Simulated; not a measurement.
# SnPt (P6_3/mmc): notebook, part 2 of 2

### Step 3. Phonons, PBEsol

The input, input.yaml:

```yaml
crystal:
  lattice:
    - [4.1014, 0.0, 0.0]
    - [-2.0507, 3.5519165911, 0.0]
    - [0.0, 0.0, 5.4405]
  atoms:
    - { symbol: Pt, position: [0.0, 0.0, 0.5] }
    - { symbol: Pt, position: [0.0, 0.0, 0.0] }
    - { symbol: Sn, position: [0.6666666667, 0.3333333333, 0.75] }
    - { symbol: Sn, position: [0.3333333333, 0.6666666667, 0.25] }
hamiltonian:
  xc: pbesol
  pseudopotentials: { kind: paw }
kpoints:
  mp_grid: { grid: [6, 6, 4] }
scf:
  occupations: { method: fermi_dirac, width: 0.05 }
phonons:
  method: dfpt
```

Potentials or basis: built-in PAW.

The run is started by

```console
> dft run input.yaml --threads 2 --pin off --max-ram 5632MiB --backend cpu --events-out ev --progress --plain --runs-dir out
```

The log of the run:

```text
Warning: RAYON_NUM_THREADS=2 ignored (pool sized by the plan → 2); use --threads N
Engine: dft, aarch64-unknown-linux-gnu
Pseudopotentials: kind: paw
Pseudopotential: Pt, paw, valence charge 18, recommended cutoff 420 eV (normal), Pt.paw
Pseudopotential: Sn, paw, valence charge 14, recommended cutoff 420 eV (normal), Sn.paw
Functional definition: PBEsol
  exchange = pbesol_x
  correlation = pbesol_c
Crystal: 4 atoms, lattice volume = 79.256 Å³
Basis set: ecut = 420 eV, 1555 PW (Γ), exchange–correlation on 60×60×80 points (8 copies of the dense FFT grid, shifted against one another)
Bands: 39, of which v1, the nominal top of the filled ones, is band 32 counted from 1 (31 counted from 0)
Symmetry: 24 space group operations
k-points: 47 of 144 (irreducible under 2 space group operations, time reversal used)
Non-local potential: Pt, projectors of the file, l = 0: 3, l = 1: 2, l = 2: 2, l = 3: 1
Non-local potential: Sn, projectors of the file, l = 0: 2, l = 1: 2, l = 2: 2, l = 3: 2
PAW form: soft (Blöchl's): semilocal exchange-correlation on the pseudo side does not see the compensation charge
PAW frozen core: Pt, regenerated for the run's functional, and the local potential with it (the file was generated under x = pbe(κ = 0.804, μ = 0.2195149727645171), c = pbe(β = 0.06672455060314922))
PAW frozen core: Sn, regenerated for the run's functional, and the local potential with it (the file was generated under x = pbe(κ = 0.804, μ = 0.2195149727645171), c = pbe(β = 0.06672455060314922))
PAW one-centre angular grid: Pt, 590 points (default); XC on 64 Gauss nodes
PAW one-centre angular grid: Sn, 590 points (default); XC on 64 Gauss nodes
Initial density: superposition of atomic densities (neutral atoms: chi_scale 0, normalization atom), corrected by the library's trained network
Initial wavefunctions: pseudopotential atomic-orbital guess
Functional: x = pbesol(κ = 0.804, μ = 0.12345679012345678), c = pbesol(β = 0.046)
SCF iter   1: F=—  HF=-36669.524234 eV  |F-HF|=—  |Δ(HF+E_count)|=         —  Δρ=5.31e-3  dr2=2.56e-2  ethr=1.77e-3  ⟨swp⟩=6.7  Hψ=7417  notcnv=0  defer=3
preconditioner: auto → LDOS  [metal: Δε(μ)=0.061 eV  Ē_g=15.782 eV  σ=0.050 eV  W_gap=0.30  n_scr=22 (ndim 8)  ℏωp=28.9 eV  f_vac=0.011  D(μ)=2.14/eV (n_scr^D=20)  β→1.0]
SCF iter   2: F=—  HF=-36669.520077 eV  |F-HF|=—  |Δ(HF+E_count)|=   4.16e-3  Δρ=2.94e-3  dr2=5.65e-3  ethr=4.00e-5  ⟨swp⟩=2.0  Hψ=3610  notcnv=0  defer=56
preconditioner: auto → Kerker (q_TF=auto, 2.633 Å⁻¹)  [metal: Δε(μ)=0.045 eV  Ē_g=15.851 eV  σ=0.050 eV  W_gap=0.22  n_scr=22 (ndim 8)  ℏωp=28.9 eV  f_vac=0.009  D(μ)=2.22/eV (n_scr^D=20)  β→0.5]
SCF iter   3: F=—  HF=-36669.517528 eV  |F-HF|=—  |Δ(HF+E_count)|=   2.55e-3  Δρ=6.62e-4  dr2=3.36e-4  ethr=8.83e-6  ⟨swp⟩=2.0  Hψ=2958  notcnv=0  defer=56
SCF iter   4: F=—  HF=-36669.517440 eV  |F-HF|=—  |Δ(HF+E_count)|=   8.84e-5  Δρ=1.57e-4  dr2=3.49e-5  ethr=5.25e-7  ⟨swp⟩=2.2  Hψ=3093  notcnv=0  defer=56
SCF iter   5: F=—  HF=-36669.517433 eV  |F-HF|=—  |Δ(HF+E_count)|=   7.58e-6  Δρ=5.06e-5  dr2=1.59e-6  ethr=5.45e-8  ⟨swp⟩=2.3  Hψ=2675  notcnv=0  defer=56
SCF iter   6: F=—  HF=-36669.517433 eV  |F-HF|=—  |Δ(HF+E_count)|=   3.43e-7  Δρ=9.63e-6  dr2=7.15e-8  ethr=2.48e-9  ⟨swp⟩=2.2  Hψ=2711  notcnv=0  defer=56
SCF iter   7: F=—  HF=-36669.517433 eV  |F-HF|=—  |Δ(HF+E_count)|=   2.24e-8  Δρ=2.48e-6  dr2=8.39e-9  ethr=1.12e-10  ⟨swp⟩=2.2  Hψ=2648  notcnv=0  defer=56
SCF iter   8: F=—  HF=-36669.517433 eV  |F-HF|=—  |Δ(HF+E_count)|=   2.02e-9  Δρ=7.15e-7  dr2=6.21e-10  ethr=1.31e-11  ⟨swp⟩=2.0  Hψ=2332  notcnv=0  defer=56
SCF iter   9: F=—  HF=-36669.517433 eV  |F-HF|=—  |Δ(HF+E_count)|=  3.64e-11  Δρ=1.87e-7  dr2=3.32e-11  ethr=1.00e-12  ⟨swp⟩=2.0  Hψ=2438  notcnv=0  defer=56
SCF iter  10: F=-36669.517433 eV  HF=-36669.517433 eV  |F-HF|=7.28e-12  |Δ(HF+E_count)|=  2.18e-11  Δρ=4.51e-8  dr2=1.81e-12  ethr=1.00e-12  ⟨swp⟩=10.3  Hψ=8957  notcnv=0
SCF 1 converged in 10 iterations: F = -36669.517433 eV  dr2 = 1.81e-12
DFPT response loops at Γ: preconditioner auto → Kerker (q_TF=auto, 2.633 Å⁻¹) (partly filled bands, converged f_vac=0.009); β = 1.00, the filter's whole step (`scf.mixing.beta` (0.50) is not read by the response loops under this deck's `scf.mixing.preconditioner`; to damp them name `kerker` or `kerker_dos`, under which they read `scf.mixing.beta`, and type it under 1.00, their step now; both keys bind the ground state too); Broyden in place of MSR1
SCF converged after 10 iterations
Free energy (F): -36669.517433 eV
Harris-Foulkes:  -36669.517433 eV  (|F-HF|=7.28e-12)
Internal energy: -36669.500471 eV  (E = F + TS)
E sigma→0 (E₀):  -36669.508952 eV
Entropy (-TS):   -0.016962 eV (-4.241 meV/atom)
Fermi energy:    16.283702 eV
--- Per-component energies (eV) ---
  E_band       = -536.482042
  E_kinetic    = 1658.061827
  E_local      = -5447.404663  (includes V_loc(G=0)·N_el)
  E_nonlocal   = 346.001994
  E_hartree    = 2506.020206
  E_xc         = -1280.678448
  E_vxc        = -801.297250  (∫ρ·V_xc dr)
  E_paw        = -26770.456569  (= ΣΔE_a)
  E_vpaw       = -1303.884832  (= ΣTr[D̂ρ^β])
  E_aug_tail   = 0.000406  (compensation charges beyond the density's cutoff)
  E_ewald      = -7682.188864
  E_core_change = 1.143642  (= ΣΔE_core)
  E_smearing   = -0.016962  (= −TS)
  E_closure    = -0.000000  (closes the sum)
  Σ components = -36669.517433   (vs F -36669.517433, Δ=0.00e0)
--- Band table (eV; the first three rows and the last of 47) ---
  k-point 0: bands = ["-82.4282", "-82.4132", "-36.8735", "-36.6091", "-36.6091", "-36.5787", "-36.5787", "-36.5603", "-5.1798", "-5.1798", "-5.1274", "-5.1274", "-5.1183", "-5.1080", "-5.1080", "-5.1003", "-5.0798", "-5.0798", "4.8389", "9.8363", "10.0733", "10.5499", "10.8953", "10.8953", "12.0948", "12.0948", "13.0369", "13.0369", "14.3500", "14.3500", "17.5487", "18.0941", "18.0941", "20.0891", "21.1319", "21.6534", "21.6534", "22.2136", "23.0044"]
  k-point 1: bands = ["-82.4260", "-82.4154", "-36.8284", "-36.6068", "-36.6046", "-36.6046", "-36.5831", "-36.5831", "-5.1688", "-5.1688", "-5.1301", "-5.1301", "-5.1151", "-5.1073", "-5.1073", "-5.1024", "-5.0891", "-5.0891", "5.2067", "7.8994", "11.0003", "11.1650", "11.1650", "11.9044", "12.3039", "12.3039", "12.6919", "12.6919", "13.7544", "13.7544", "16.7589", "18.9464", "18.9464", "19.5222", "20.9171", "21.3956", "21.3956", "22.8691", "23.1549"]
  k-point 2: bands = ["-82.4207", "-82.4207", "-36.7183", "-36.7183", "-36.5939", "-36.5939", "-36.5939", "-36.5939", "-5.1449", "-5.1449", "-5.1449", "-5.1449", "-5.1082", "-5.1082", "-5.1030", "-5.1030", "-5.1030", "-5.1030", "6.2633", "6.2633", "11.8836", "11.8836", "11.8836", "11.8836", "12.0342", "12.0342", "12.8906", "12.8906", "12.8906", "12.8906", "17.3298", "17.3298", "20.4222", "20.4222", "20.4222", "20.4222", "22.5578", "22.5578", "23.5156"]
  k-point 46: bands = ["-82.4260", "-82.4154", "-36.8279", "-36.6070", "-36.6068", "-36.6055", "-36.5850", "-36.5841", "-5.1767", "-5.1513", "-5.1415", "-5.1308", "-5.1075", "-5.1028", "-5.0914", "-5.0870", "-5.0796", "-5.0743", "7.4317", "8.1667", "9.9313", "10.9702", "11.1604", "11.6454", "12.2958", "12.7897", "13.0620", "13.2899", "13.5764", "13.7740", "14.1996", "15.2297", "15.4201", "17.9044", "19.0782", "20.6194", "22.5400", "23.0769", "23.8012"]
--- Phonons (Γ-DFPT): 4 representative perturbations + reference, on 47 of 144 k-points (Σ response iterations 12) ---
  k mesh reduced under 2 symmetry operations, with k and −k counted as one. Each operation leaves every solved perturbation unchanged. A smaller set is not used because it would not reduce the number of displacements times k-points to solve
  ASR residual: 2.956e-4 → 0.000e0 eV/Å²; symmetrization residual: 5.579e-5 eV/Å²
  ASR residual per site (eV/Å²): 2.96e-4 2.96e-4 3.88e-5 3.88e-5
  Γ frequencies (cm⁻¹): 0.00 0.00 0.00 79.58 79.58 125.25 139.94 142.70 142.70 169.36 169.36 192.08
  non-analytic LO–TO correction: not included (Born effective charges unavailable; polar crystals: no LO–TO splitting at Γ)
```

second_order_force_constants.tsv:

```text
# format = dft-second-order-force-constants/2
# a1_ang = 4.101400000010683e0 0e0 0e0
[... 54 lines left out ...]
1	1	0	0	0	1	6.16379601875407e0	-2.149361251049345e-22	5.735118798658775e-23	-2.149361251049345e-22	6.163796018754069e0	3.98326491325583e-16	5.735118798658777e-23	3.983264913255831e-16	1.5363037824453189e1
[... 8 lines left out ...]
3	2	0	0	0	2	-5.527401238297518e-1	1.0113313687824161e-23	6.617444900424221e-23	1.0113317632128686e-23	-5.527401238297518e-1	-4.9934815977854414e-17	-5.735118913700993e-23	-4.993485071944014e-17	-2.1458985602940572e0
3	3	0	0	0	3	8.336827264155426e0	-7.132467783345686e-23	-9.705585853955526e-23	-7.132467783345684e-23	8.336827264155426e0	2.7274430461341924e-16	-9.705585853955521e-23	2.7274430461341924e-16	6.403151815497722e0
```

Run time: 34 s. Hardware: 2 threads of Arm Neoverse V2, shared host; peak memory 0.78 GiB.

Results:

* Free energy: -36669.5174 eV
* Band gap on the k mesh: none (metal or under the smearing width)
* Highest phonon frequency at Γ: 192 cm⁻¹

Levels at points of the mesh, in eV from the Fermi level:
| k point | band 29 | band 30 | band 31 | band 32 | band 33 | band 34 | band 35 | band 36 |
| --- | --- | --- | --- | --- | --- | --- | --- | --- |
| (0.00, 0.00, 0.00) | -1.93 | -1.93 | 1.26 | 1.81 | 1.81 | 3.81 | 4.85 | 5.37 |
| (0.00, 0.00, -0.50) | -3.39 | -3.39 | 1.05 | 1.05 | 4.14 | 4.14 | 4.14 | 4.14 |
| (0.00, -0.50, 0.00) | -2.09 | -2.00 | -1.91 | -1.82 | -1.47 | 1.11 | 2.70 | 5.21 |
| (0.00, -0.50, -0.50) | -2.97 | -2.97 | -2.59 | -2.59 | 1.69 | 1.69 | 3.50 | 3.50 |
| (-0.50, 0.00, 0.00) | -2.09 | -2.00 | -1.91 | -1.82 | -1.47 | 1.11 | 2.70 | 5.21 |
| (-0.50, 0.00, -0.50) | -2.97 | -2.97 | -2.59 | -2.59 | 1.69 | 1.69 | 3.50 | 3.50 |

Phonon frequencies in cm⁻¹ (negative: imaginary):
```
              q point                              frequencies
(0.000, 0.000, 0.000)  0 0 0 80 80 125 140 143 143 169 169 192
```

Caveat: the PAW data sets come from PBE, with cores solved anew for the run's functional, which leaves a small shift of forces and pressure. The run has no spin-orbit coupling, so splittings on Pt are missing.

### Step 4. Elastic constants, PBEsol

Changes to input.yaml since step 3:

```diff
@@ -17,3 +17,7 @@
   occupations: { method: fermi_dirac, width: 0.05 }
-phonons:
-  method: dfpt
+output:
+  forces: true
+  stress: true
+elastic:
+  mode: clamped_ion
+  stencil: two_point
```

The run is started by

```console
> dft run input.yaml --threads 2 --pin off --max-ram 5632MiB --backend cpu --events-out ev --progress --plain --runs-dir out
```

It took 18 s on 2 threads of Arm Neoverse V2, shared host; peak memory 0.46 GiB.

The run converged. Its results:

| Quantity | Value |
| --- | --- |
| Free energy | -36669.5174 eV |
| Pressure | 1.6 GPa |
| Band gap on the k mesh | none (metal or under the smearing width) |
| Voigt bulk modulus | 156 GPa |

Stress tensor (GPa, compression positive):
```
1.83 0.00 0.00
0.00 1.83 0.00
0.00 0.00 1.00
```

Levels at points of the mesh, in eV from the Fermi level:
```
             k point  band 30  band 31  band 32  band 33  band 34  band 35
  (0.00, 0.00, 0.00)    -1.93     1.26     1.81     1.81     3.81     4.85
 (0.00, 0.00, -0.50)    -3.39     1.05     1.05     4.14     4.14     4.14
 (0.00, -0.50, 0.00)    -2.00    -1.91    -1.82    -1.47     1.11     2.70
(0.00, -0.50, -0.50)    -2.97    -2.59    -2.59     1.69     1.69     3.50
```

Elastic tensor in Voigt notation (GPa, ions clamped, in the Cartesian axes of the cell as first typed):
```
235  97 106   0   0   0
 97 235 106   0   0   0
106 106 318   0   0   0
  0   0   0  51   0   0
  0   0   0   0  51   0
  0   0   0   0   0  69
```

Caveat: elastic constants of metals need much finer meshes, so these are rough; the PAW data sets come from PBE, with cores solved anew for the run's functional, which leaves a small shift of forces and pressure.

### Step 5. Overview

| task | spin | k mesh | points for each segment of the path | atoms under strain | gap on the mesh (eV) | pressure (GPa) |
| --- | --- | --- | --- | --- | --- | --- |
| band structure | SOC, no magnetisation | 8 × 8 × 5 | 14 | - | none | 1.2 |
| phonons | off | 6 × 6 × 4 | - | - | none | - |
| elastic constants | off | 6 × 6 × 4 | - | clamped | none | 1.6 |

Alike in all rows: level PBEsol; potentials or basis built-in PAW; cell as given; cutoff (eV) 420; smearing fermi-dirac 0.05 eV.

Caveats: the PAW data sets come from PBE, with cores solved anew for the run's functional, which leaves a small shift of forces and pressure; elastic constants of metals need much finer meshes, so these are rough (some runs).

Total energies depend on the potentials used, so only differences within one code and one set of settings carry meaning.
